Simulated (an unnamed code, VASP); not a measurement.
## Two plane-wave programs on MgF2

```xyz
12
Lattice="4.8697 0.0000 0.0000 0.0000 4.8697 0.0000 0.0000 0.0000 4.8697" Properties=species:S:1:pos:R:3 pbc="T T T"
Mg    0.0000    2.4349    2.4349
Mg    2.4349    2.4349    0.0000
Mg    2.4349    0.0000    2.4349
Mg    0.0000    0.0000    0.0000
F     1.6601    0.7748    4.0950
F     0.7748    4.0950    1.6601
F     4.0950    1.6601    0.7748
F     3.2096    3.2096    3.2096
F     1.6601    1.6601    1.6601
F     0.7748    3.2096    4.0950
F     4.0950    0.7748    3.2096
F     3.2096    4.0950    0.7748
```

Alike in both runs: functional LDA; k mesh 6 × 6 × 6; occupations gaussian, width 0.02 eV; no spin polarisation.

The unnamed code relaxed the structure, and its values are those at the end. VASP's run is a single point on that final structure, the one shown.

|  | VASP | unnamed code |
| --- | --- | --- |
| version | VASP 6.6.1 | unnamed code |
| potentials or method | VASP PAW LDA potentials, release 64 (Mg, F) | scalar-relativistic, plane waves, PAW |
| plane-wave cutoff (eV) | 520 | 420 |
| valence electrons in the cell | 64 | 96 |

|  | VASP | unnamed code | unnamed code less VASP |
| --- | --- | --- | --- |
| gap on the k mesh at the Fermi level (eV) | 7.05 | 7.09 | +0.036 |
| least direct gap on the mesh (eV) | 7.05 | 7.09 | +0.036 |
| pressure (GPa) | -2.0 | 0.0 | +2.01 |
| rms of the force components (eV/Å) | 0.004 | 0.001 | -0.0030 |

The two sets of potentials don't hold the same shells in valence. The unnamed code warned: «pseudo_functional_mismatch».

A k mesh can miss the band edges.

How long it took:

|  | unnamed code | VASP |
| --- | --- | --- |
| wall time | 1.6 s | not given |
| run on | 8 threads | 1 core |
| processor | Intel Xeon 6975P-C (Granite Rapids) | AMD EPYC 9R45 (Zen 5) |
| launch command | `dft run input.yaml --threads 8 --pin off --max-ram 22528MiB --backend cpu --events-out ev --progress --plain --runs-dir out` | `mpirun -np 1 vasp_std > vasp.out` |

Each run was timed once on a shared host, so it is rough. The unnamed code's time covers its whole relaxation, of 2 steps. The unnamed code was a development build.
